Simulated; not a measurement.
## CaF3: pressure against volume

CaF3, I4/mmm, a = 3.877 Å, c = 6.306 Å. The structure is a Materials Project entry; whether it is the stable form wasn't checked. The program: PBE, PAW, 420 eV, Γ-centred 16×16×16 mesh on 4 atoms, Gaussian smearing 0.10 eV; collinear spin, largest moment 0.6 μB. Shape and atoms are relaxed at each volume; pressure is positive in compression.

```
V (Å³/atom) P (GPa)
     10.427    12.53
     10.783     8.57
     11.138        ?
     11.493     2.40
     11.849     0.00
     12.204    -2.02
     12.560    -3.73
     13.034    -5.60
```

Take V0 = 11.849 Å³/atom, fit the third-order Birch–Murnaghan form to the other rows, and predict the missing pressure.

With the Eulerian strain f = ½[(V0/V)^(2/3) − 1] and y = P/[3f(1 + 2f)^(5/2)], the form is the line y = B0 + 1.5 B0 (B0′ − 4) f. Rows (f, y): 0.04448, 75.9; 0.03243, 75.3; 0.01027, 74.0; -0.00974, 72.6; -0.01905, 71.9; -0.03078, 71.1. Means f = 0.004602, y = 73.467; Σ(Δf)² = 0.004414, ΣΔfΔy = 0.2843; the slope is their ratio. y = 73.17 + 64.41 f GPa, so B0 = 73.2 GPa and B0′ = 4 + 2 × (64.41)/(3 × 73.17) = 4.59. At V = 11.138, f = 0.02106, y = 74.53 and P = 5.22 GPa. The run gave 5.21 GPa, so the fit is 0.01 GPa too high, within the rms miss on the fitted rows (0.01 GPa).

Wall-clock times with 4 atoms in the input, where recorded: PBE fixed-volume relaxation (7 runs), 2.2 to 3.5 min each on one thread of Intel Xeon at 2.7 GHz; PBE cell relaxation, 13 min on one thread of Intel Xeon at 2.5 GHz (Skylake/Cascade Lake). The times give a sense of scale, and aren't a controlled comparison. The hosts were shared, and the program was a development build.
